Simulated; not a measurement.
## PbO (Litharge): single point with HSE06 form with a typed share of exact exchange

The system is PbO (Litharge).

```
Pb O
1.0
     3.99000    0.00000    0.00000
     0.00000    3.99000    0.00000
     0.00000    0.00000    5.01000
Pb O
2 2
Direct
  0.50000 0.00000 0.76000
  0.00000 0.50000 0.24000
  0.50000 0.50000 0.00000
  0.00000 0.00000 0.00000
```

```json
{"Program": "unnamed code", "Task": "single point", "Functional": "HSE06 form with a typed share of exact exchange", "Potentials or basis": "built-in PAW", "Cutoff": "420 eV (not typed: the program's choice for these potentials)", "k mesh": "4 × 4 × 3", "Occupations": "fermi-dirac, width 0.05 eV", "Spin": "no spin polarisation", "Screening (1/Å)": "0.2", "Share of exact exchange": "0.05"}
```

```yaml
Pressure: 2.2 GPa
Largest_force: 0.145 eV/Å
Band_gap_on_the_k_mesh: 1.28 eV, indirect (least direct gap 2.32 eV)
```

Forces on the atoms (eV/Å):
```
Pb   0.000  0.000  0.145
Pb   0.000  0.000 -0.145
O    0.000  0.000  0.000
O    0.000  0.000  0.000
```

Stress tensor (GPa, compression positive):
```
2.52 0.00 0.00
0.00 2.52 0.00
0.00 0.00 1.56
```

Levels at points of the mesh, in eV from the valence-band top:
```tsv
k point	band 18	band 19	band 20	band 21	band 22	band 23
(0.00, 0.00, 0.00)	-1.66	-1.66	0.00	2.60	5.73	5.73
(0.00, -0.50, 0.00)	-3.02	-1.70	-1.70	3.56	3.56	6.83
(-0.50, -0.50, 0.00)	-1.70	-1.04	-1.04	1.28	1.28	5.44
```

Run time: 13 s on 2 threads of Intel(R) Xeon(R) 6975P-C (Granite Rapids), with other jobs on the host, peak memory 1.1 GiB.

Caveat: odd divisions of the mesh miss points on the zone boundary, where band edges often lie, so the gap on the mesh can be too wide; spin-orbit coupling is left out, which as a rule narrows the gap of such compounds by several tenths of an eV; the PAW data sets come from PBE, with cores solved anew for the run's functional, which leaves a small shift of forces and pressure; the thresholds are loose for stress. A k mesh can miss the band edges.
